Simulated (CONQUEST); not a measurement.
## CdO (Monteponite) in CONQUEST: convergence with supercell

Input of the first run (supercell 1 boxes an edge, Gamma point alone); the others differ in this setting and in those tied to it:

Conquest_input

```
IO.Title CdO
IO.Coordinates coords.dat
IO.FractionalAtomicCoords T
IO.Iprint 2
IO.Iprint_init 1
General.NumberOfSpecies 2
General.PseudopotentialType hamann
AtomMove.TypeOfRun static
AtomMove.FullStress T
Grid.GridCutoff 150
DM.SolutionMethod diagon
Diag.MPMesh T
Diag.GammaCentred T
Diag.MPMeshX 1
Diag.MPMeshY 1
Diag.MPMeshZ 1
Diag.kT 0.00183747
minE.SCTolerance 1e-6
SC.MaxIters 100
IO.AtomChargeOutput T
%block ChemicalSpeciesLabel
1 112.410 Cd
2 16.000 O
%endblock
```

The input coords.dat:

```
    6.2789831016     0.0000000000     0.0000000000
    0.0000000000     6.2789831016     0.0000000000
    0.0000000000     0.0000000000     8.8798230596
4
  0.0000000000   0.0000000000   0.0000000000 1 T T T
  0.5000000000   0.5000000000   0.5000000000 1 T T T
  0.0000000000   0.0000000000   0.5000000000 2 T T T
  0.5000000000   0.5000000000   0.0000000000 2 T T T
```

Potentials or basis: PseudoDojo NC LDA, SZ, grid cutoff 150 Ha.

The run is started by

```sh
$ OMP_NUM_THREADS=1 Conquest
```

Hardware: 1 thread of AMD EPYC 7B13 (Zen 3), on a shared host.

```csv
supercell,"energy less the tightest run, at zero smearing (meV/atom)",pressure (GPa),gap on the mesh (eV),SCF cycles,CPU time (s),peak memory (GiB)
"1 boxes an edge, Gamma point alone",1848.92,22.96,0.150,18,17,0.31
"2 boxes an edge, Gamma point alone",388.36,11.85,0.199,10,84,2
"3 boxes an edge, Gamma point alone",0.00,10.56,1.038,10,320,6.7
```

Not settled before the last step: the energy (to 1 meV/atom), the pressure (to 0.1 GPa), the gap on the mesh (to 0.01 eV). The tightest run that finished is the yardstick and may itself not be fully converged.

Caveat, for the tightest run too: the k mesh is coarse (spacing up to 0.63 Å⁻¹), so the values aren't converged; the atomic basis is small; the result breaks the symmetry of the cell; an odd mesh through Γ misses points on the zone boundary, where band edges often lie; the basis of atomic orbitals isn't converged, which shifts pressures, moduli and gaps; the run breaks the cell's symmetry a little.
